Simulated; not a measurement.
# BaGaGeH: projected DOS by orbital

```xyz
4
Lattice="4.3758 0.0000 0.0000 -2.1879 3.7896 0.0000 0.0000 0.0000 5.2687" Properties=species:S:1:pos:R:3 pbc="T T T"
Ba    0.0000    2.5264    0.0000
Ga    0.0000    0.0000    2.9009
Ge    2.1879    1.2632    2.3514
H     0.0000    0.0000    4.6523
```

Atom numbers follow the list: Ba1, Ga2, Ge3, H4.

The cell is COD entry 4124024, as deposited and not checked against the literature; nothing was relaxed.

No spin–orbit coupling, which matters for the heavy atoms here.

Theory: DFT, PBE, all-electron LAPW, scalar-relativistic.

Numerical set-up: a Γ-centred 8×8×6 k mesh, Fermi–Dirac smearing of 0.02 eV, basis error target 1 meV/atom, no spin polarisation.

States per eV for one atom of each kind, in 0.4 eV bins named by their centres, from the valence-band top, projected on a minimal set of Löwdin-orthogonalised atomic shells; orbitals are real harmonics on the Cartesian axes, equal curves share a column, and empty bins are left out, as is all above 4.0 eV, near the top of the computed bands.

Ba1 5p:

```
# E all pz px=py
-13.1 4.85 1.52 1.66
-12.7 9.24 3.14 3.05
-9.5 0.01 0.00 0.00
-9.1 0.05 0.04 0.01
-8.7 0.08 0.06 0.01
-8.3 0.07 0.03 0.02
-7.9 0.05 0.01 0.02
-7.5 0.01 0.00 0.00
-6.7 0.01 0.00 0.01
-6.3 0.06 0.01 0.03
-5.9 0.04 0.01 0.02
-5.5 0.04 0.01 0.02
-5.1 0.03 0.01 0.01
-4.7 0.01 0.00 0.00
-3.5 0.06 0.00 0.03
-3.1 0.06 0.01 0.03
-2.7 0.02 0.01 0.01
-2.3 0.02 0.02 0.00
-1.9 0.02 0.01 0.00
-1.5 0.01 0.01 0.00
-1.1 0.02 0.00 0.01
-0.7 0.07 0.02 0.03
1.3 0.01 0.00 0.00
1.7 0.01 0.01 0.00
2.1 0.01 0.00 0.00
2.5 0.01 0.00 0.00
2.9 0.01 0.00 0.00
3.3 0.01 0.00 0.00
3.7 0.01 0.00 0.00
```

Ga2 4p:

```
# E all pz px=py
-13.1 0.14 0.08 0.03
-12.7 0.13 0.03 0.05
-9.5 0.01 0.00 0.00
-9.1 0.04 0.00 0.02
-8.7 0.11 0.00 0.05
-8.3 0.22 0.00 0.11
-7.9 0.28 0.00 0.14
-7.5 0.04 0.00 0.02
-6.7 0.02 0.00 0.01
-6.3 0.16 0.03 0.06
-5.9 0.14 0.04 0.05
-5.5 0.20 0.12 0.04
-5.1 0.16 0.12 0.02
-4.7 0.03 0.03 0.00
-3.5 0.35 0.32 0.02
-3.1 0.72 0.56 0.08
-2.7 0.31 0.15 0.08
-2.3 0.41 0.07 0.17
-1.9 0.58 0.04 0.27
-1.5 0.54 0.02 0.26
-1.1 0.35 0.02 0.17
-0.7 0.51 0.08 0.21
-0.3 0.10 0.01 0.05
0.5 0.01 0.01 0.00
0.9 0.14 0.08 0.03
1.3 0.45 0.26 0.09
1.7 0.47 0.22 0.13
2.1 0.48 0.19 0.14
2.5 0.40 0.16 0.12
2.9 0.47 0.17 0.15
3.3 0.44 0.12 0.16
3.7 0.45 0.10 0.18
```

Ge3 4p:

```
# E all pz px=py
-13.1 0.09 0.04 0.02
-12.7 0.09 0.03 0.03
-9.1 0.02 0.00 0.01
-8.7 0.05 0.00 0.02
-8.3 0.07 0.00 0.03
-7.9 0.06 0.00 0.03
-6.7 0.06 0.00 0.03
-6.3 0.27 0.00 0.13
-5.9 0.14 0.01 0.07
-5.5 0.10 0.02 0.04
-5.1 0.05 0.02 0.01
-4.7 0.01 0.00 0.00
-3.5 0.24 0.01 0.12
-3.1 0.61 0.04 0.28
-2.7 0.34 0.02 0.16
-2.3 0.49 0.02 0.24
-1.9 0.73 0.03 0.35
-1.5 0.73 0.05 0.34
-1.1 0.82 0.42 0.20
-0.7 2.99 2.56 0.22
-0.3 0.29 0.14 0.08
0.5 0.01 0.00 0.00
0.9 0.06 0.03 0.02
1.3 0.22 0.07 0.08
1.7 0.34 0.11 0.12
2.1 0.33 0.10 0.12
2.5 0.23 0.05 0.09
2.9 0.30 0.06 0.12
3.3 0.32 0.06 0.13
3.7 0.41 0.10 0.16
```

Ba1 6s:

```
# E all
-13.1 0.04
-12.7 0.02
-9.5 0.04
-9.1 0.07
-8.7 0.06
-8.3 0.03
-7.9 0.01
-6.3 0.02
-5.9 0.01
-5.5 0.04
-5.1 0.03
-3.5 0.02
-3.1 0.03
-2.7 0.02
-2.3 0.02
-1.9 0.02
-1.5 0.01
-1.1 0.05
-0.7 0.16
-0.3 0.01
0.9 0.01
1.3 0.04
1.7 0.08
2.1 0.19
2.5 0.14
2.9 0.16
3.3 0.21
3.7 0.19
```

Ga2 4s:

```
# E all
-13.1 0.07
-12.7 0.01
-9.5 0.05
-9.1 0.18
-8.7 0.28
-8.3 0.30
-7.9 0.21
-7.5 0.01
-6.7 0.12
-6.3 0.53
-5.9 0.27
-5.5 0.19
-5.1 0.08
-4.7 0.01
-3.5 0.07
-3.1 0.14
-2.7 0.10
-2.3 0.08
-1.9 0.08
-1.5 0.05
-1.1 0.03
-0.7 0.05
0.5 0.01
0.9 0.05
1.3 0.15
1.7 0.22
2.1 0.25
2.5 0.15
2.9 0.14
3.3 0.10
3.7 0.13
```

Ge3 4s:

```
# E all
-13.1 0.05
-12.7 0.02
-9.5 0.07
-9.1 0.27
-8.7 0.48
-8.3 0.69
-7.9 0.77
-7.5 0.09
-6.7 0.02
-6.3 0.22
-5.9 0.19
-5.5 0.21
-5.1 0.15
-4.7 0.03
-3.5 0.01
-3.1 0.03
-2.7 0.03
-2.3 0.03
-1.9 0.03
-1.5 0.02
-1.1 0.02
-0.7 0.07
0.5 0.01
0.9 0.05
1.3 0.12
1.7 0.15
2.1 0.15
2.5 0.10
2.9 0.09
3.3 0.08
3.7 0.08
```

H4 1s:

```
# E all
-13.1 0.16
-12.7 0.02
-9.5 0.01
-9.1 0.02
-8.7 0.03
-8.3 0.04
-7.9 0.03
-6.7 0.05
-6.3 0.28
-5.9 0.22
-5.5 0.33
-5.1 0.30
-4.7 0.08
-3.5 0.36
-3.1 0.63
-2.7 0.14
-2.3 0.06
-1.9 0.03
-1.5 0.03
-1.1 0.05
-0.7 0.30
-0.3 0.05
0.9 0.01
1.3 0.06
1.7 0.07
2.1 0.09
2.5 0.10
2.9 0.11
3.3 0.08
3.7 0.05
```

Cost: the run behind this (4 atoms in its input) took 3.8 min of wall time on one thread of Arm Neoverse V1, with a peak memory of 0.62 GiB. Command: `dft run input.yaml --threads 1 --pin off --max-ram 4096MiB --backend cpu --events-out ev --progress --plain --runs-dir out`. The host was shared with other jobs. The program was a development build.
